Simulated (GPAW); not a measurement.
Na:

```
Na
1.0
     3.70832    0.00000    0.00000
    -1.23611    3.49624    0.00000
    -1.23611   -1.74812    3.02783
Na
1
Direct
  0.00000 0.00000 0.00000
```

The cell isn't the ideal one: the cell as VASP's run set it.

```yaml
Program: GPAW 26.7.0
Task: relaxation of cell and atoms
Functional: PBEsol
Dispersion: D4
Potentials_or_basis: PAW data sets generated in the run's folder for this functional
Cutoff: 800 eV
Basis: pw
k_mesh: 9 × 9 × 9
Occupations: methfessel-paxton, width 0.1 eV
Spin: no spin polarisation
```

At the start: pressure -0.6 GPa; volume 39.26 Å³/atom.

Q: Where does the relaxation end?

A: Over 3 steps the energy falls by 6.1 meV/atom and the volume is 35.85 Å³/atom (-8.7 %); space group Im-3m (No. 229, to 0.05 Å).

Step by step:
```
step  energy change (eV)  largest force (eV/Å)  pressure (GPa)  volume (Å³)
   1              0.0000                0.0000           -0.58        39.26
   2             -0.0008                0.0000           -0.54        39.02
   3             -0.0061                0.0000            0.05        35.85
```

Final structure:
```yaml
crystal:
  lattice:
    - [3.59779, 0.00000, 0.00000]
    - [-1.19926, 3.39203, 0.00000]
    - [-1.19926, -1.69601, 2.93758]
  atoms:
    - { symbol: Na, position: [0.00000, 0.00000, 0.00000] }
```

Caveat: the real-space grid changes only in steps as the cell moves; this smearing can pin the Fermi level at a band edge; pairwise dispersion overbinds metals, which lowers pressure and volume.

The PBEsol+D4 cell relaxation behind this took 22 s on one thread of Arm Neoverse V2. The host was shared with other jobs.
